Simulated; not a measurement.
RuP₂ (Pnnm) from a database structure was relaxed with 4 functionals in a PAW code, cell and atoms free, the symmetry of the start kept (meshes: PBE 4×4×8, r2SCAN 4×4×8, PBEsol 4×4×8, LDA 4×4×8). No spin polarisation and no zero-point or thermal motion.

The PBEsol result:
```
P Ru
1.0
     5.10360    0.00000    0.00000
     0.00000    5.86877    0.00000
     0.00000    0.00000    2.86156
P Ru
4 2
Direct
  0.33745 0.87180 0.50000
  0.66255 0.12820 0.50000
  0.16255 0.37180 0.00000
  0.83745 0.62820 0.00000
  0.50000 0.50000 0.50000
  0.00000 0.00000 0.00000
```

Space group Pnnm (No. 58), orthorhombic; a = 5.104 Å, b = 5.869 Å, c = 2.862 Å in the conventional setting, 14.28 Å³ an atom. Around P lie 1 P at 2.24 Å and 3 Ru at 2.33–2.36 Å; around Ru lie 6 P at 2.33–2.36 Å.

Task: Order the functionals by the relaxed volume, smallest first.
A. PBE
B. LDA
C. r2SCAN
D. PBEsol

Result: B (14.08 Å³/atom), D (14.28 Å³/atom), C (14.58 Å³/atom), A (14.71 Å³/atom).

Task: What lattice does LDA give?

Result: a = 5.078 Å, b = 5.839 Å, c = 2.850 Å; the volume differs by -1.4 % from PBEsol's. Around P lie 1 P at 2.23 Å and 3 Ru at 2.32–2.35 Å; around Ru lie 6 P at 2.32–2.35 Å.

Task: What lattice does r2SCAN give?

Result: a = 5.117 Å, b = 5.902 Å, c = 2.896 Å; the volume differs by +2.0 % from PBEsol's. P has 1 P at 2.24 Å and 3 Ru at 2.36–2.37 Å; Ru has 6 P at 2.36–2.37 Å.

Task: Held at the r2SCAN cell, what mean stress does LDA find, and does its sign point to its own minimum?

Result: Yes. LDA -6.85 GPa, and its relaxed volume is -3.4 % from r2SCAN's. Compression counts positive, so a positive stress asks for a larger cell.

Wall time of the runs with 6 atoms in the input: LDA single point, 3.6 s; PBE band structure, 6.3 s; PBE relaxation, 11 s; LDA relaxation, 15 s; PBEsol relaxation, 16 s; r2SCAN relaxation, 28 s. They ran on 2 threads of AMD EPYC 7R13 (Zen 3). Launch command: `dft run input.yaml --threads 2 --pin off --max-ram 29491MiB --backend cpu --events-out ev --progress --plain --runs-dir out`. The times give a sense of scale, and aren't a controlled comparison. The hosts were shared, and the program was a development build.
